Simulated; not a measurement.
## ZnPt3: zone-centre modes under pressure

ZnPt3, Pm-3m, a = 3.877 Å. The structure is a COD entry; whether it is the stable form wasn't checked. The program: PBEsol, PAW, 420 eV, Γ-centred 12×12×12 mesh on 4 atoms, Fermi-Dirac smearing 0.15 eV; no spin polarisation. Cell and atoms are relaxed at each pressure with the symmetry kept; optical modes at Γ by linear response, in cm⁻¹, matched by rank (the highest 3 distinct ones).

```tsv
P (GPa)	V (Å³/atom)	ω1	ω2	ω3
0	14.572	110.3	136.2	197.1
5	14.289	?	?	?
15	13.812	126.1	158.2	225.5
```

Q: Get each mode's Grüneisen parameter γ = −d ln ω/d ln V from the other rows and predict the missing frequencies.

A: ln(V/V0) = 0.0000, -0.0196, -0.0536; a line through ln(ω/ω0) of the 2 known rows gives ω1: γ = 2.498, predicted 115.8, computed 116.0; ω2: γ = 2.794, predicted 143.9, computed 144.2; ω3: γ = 2.511, predicted 207.0, computed 207.4. The worst miss is 0.2 %, or 4 % of the shift under pressure, so a constant γ serves at that level. In a metal these frequencies hang on the mesh and smearing.

Spin–orbit coupling is left out, which can shift energies with elements as heavy as these.

Of two of the runs behind this (PBEsol phonon), the shorter took 6.6 min of wall time and the longer 14 min, on one thread of Arm Neoverse N1 or Arm Neoverse V1. Launch command: `dft run input.yaml --threads 1 --pin off --max-ram 3072MiB --backend cpu --events-out ev --progress --plain --runs-dir out`. The hosts were shared with other jobs. The program was a development build.
